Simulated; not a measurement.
**Calculated with an electronic-structure code: Cs2ReCl6, single run**

Run with:

```bash
dft run input.yaml --threads 1 --pin off --max-ram 2560MiB --backend cpu --events-out ev --progress --plain --runs-dir out
```

The input file (plane waves):

```yaml
crystal:
  lattice:
    - [0.0, 5.191614, 5.191614]
    - [5.191614, 0.0, 5.191614]
    - [5.191614, 5.191614, 0.0]
  atoms:
    - { symbol: Cs, position: [0.25, 0.25, 0.25] }
    - { symbol: Cs, position: [0.75, 0.75, 0.75] }
    - { symbol: Cl, position: [0.7698, 0.2302, 0.2302] }
    - { symbol: Cl, position: [0.2302, 0.7698, 0.2302] }
    - { symbol: Cl, position: [0.2302, 0.7698, 0.7698] }
    - { symbol: Cl, position: [0.7698, 0.2302, 0.7698] }
    - { symbol: Cl, position: [0.2302, 0.2302, 0.7698] }
    - { symbol: Cl, position: [0.7698, 0.7698, 0.2302] }
    - { symbol: Re, position: [0.0, 0.0, 0.0] }
  symmetry: { tolerance: 0.0003 }
kpoints:
  mp_grid: { grid: [3, 3, 3], shift: [0, 0, 0] }
magnetization:
  spin_polarized: false
scf:
  occupations: { method: fermi_dirac }
  max_iter: 75
hamiltonian:
  pseudopotentials: { kind: paw }
  xc: pbe
basis:
  ecutwfc: 420
output:
  forces: true
  stress: true
  eigenvalues: true
total_charge: 4
```

Origin of the cell: a database entry, scaled a little.

The smearing width isn't typed, so it takes its default of 0.1 eV.

Output (shortened):

```
Pseudopotentials: kind: paw
Pseudopotential: Cs, paw, valence charge 9, recommended cutoff 420 eV (normal), Cs.paw
Pseudopotential: Cl, paw, valence charge 7, recommended cutoff 420 eV (normal), Cl.paw
Pseudopotential: Re, paw, valence charge 15, recommended cutoff 420 eV (normal), Re.paw
Functional definition: PBE
  exchange = pbe_x(kappa = kappa, mu = beta*pi^2/3)
  correlation = pbe_c(beta = beta)
Crystal: 9 atoms, lattice volume = 279.858 Å³
Basis set: ecut = 420 eV, 5577 PW (Γ), exchange–correlation on 100×100×100 points (8 copies of the dense FFT grid, shifted against one another)
Bands: 45, of which v1, the nominal top of the filled ones, is band 36 counted from 1 (35 counted from 0)
Symmetry: 48 space group operations
Space group: Fm-3m (ITA 225), of the structure as read, at distance tolerance 2.0e-3 Å
[… 7 lines left out …]
Initial density: superposition of atomic densities (neutral atoms scaled as one to the charged cell's electrons: chi_scale 0, normalization atom), corrected by the library's trained network
Functional: x = pbe(κ = 0.804, μ = 0.219515), c = pbe(β = 0.066725)
SCF iter   1: F=—  HF=-28721.210265 eV  Δρ=1.19e-1  dr2=1.14e2
SCF iter   2: F=—  HF=-28711.070743 eV  Δρ=6.58e-2  dr2=1.89e1
SCF iter   3: F=—  HF=-28710.549075 eV  Δρ=2.86e-2  dr2=5.02e0  defer=6
SCF iter   4: F=—  HF=-28709.923550 eV  Δρ=1.36e-2  dr2=1.96e0  defer=3
[… 2 lines left out …]
SCF iter   7: F=—  HF=-28709.702430 eV  Δρ=2.67e-4  dr2=6.28e-4
SCF iter   8: F=—  HF=-28709.702377 eV  Δρ=6.76e-5  dr2=4.04e-5
SCF iter   9: F=—  HF=-28709.702286 eV  Δρ=1.60e-5  dr2=1.17e-6
SCF iter  10: F=-28709.702286 eV  HF=-28709.702286 eV  Δρ=1.68e-6  dr2=1.91e-8
SCF 1 converged in 10 iterations: F = -28709.702286 eV  dr2 = 1.91e-8
SCF converged after 10 iterations
Free energy (F): -28709.702286 eV
Harris-Foulkes:  -28709.702286 eV  (|F-HF|=1.51e-8)
Internal energy: -28709.425296 eV  (E = F + TS)
E sigma→0 (E₀):  -28709.563791 eV
Entropy (-TS):   -0.276990 eV (-30.777 meV/atom)
[… 22 lines left out …]
  atom   5  Cl     1.844640     0.000000    -0.000000
  atom   6  Cl    -0.000000     1.844640    -0.000000
  atom   7  Cl     0.000000     0.000000    -1.844640
  atom   8  Cl    -0.000000     0.000000     1.844640
  atom   9  Re    -0.000000     0.000000     0.000000
  max |Σ_I F_I| component: 1.11e-15 eV/Å
--- Stress (GPa, compression-positive) ---
       -0.757136      -0.000000      -0.000000
       -0.000000      -0.757136      -0.000000
        0.000000       0.000000      -0.757136
  P = ⅓ Tr σ = -0.7571 GPa (-7.571 kbar)
```

What went wrong?

It holds a charge that the system can't hold: `total_charge` typed as 4. The run converged. Its numbers aren't properties of the system.

The run took 6 s on 1 thread of Arm Neoverse V1 (shared host), peak memory 0.5 GiB, from the program's own first density.
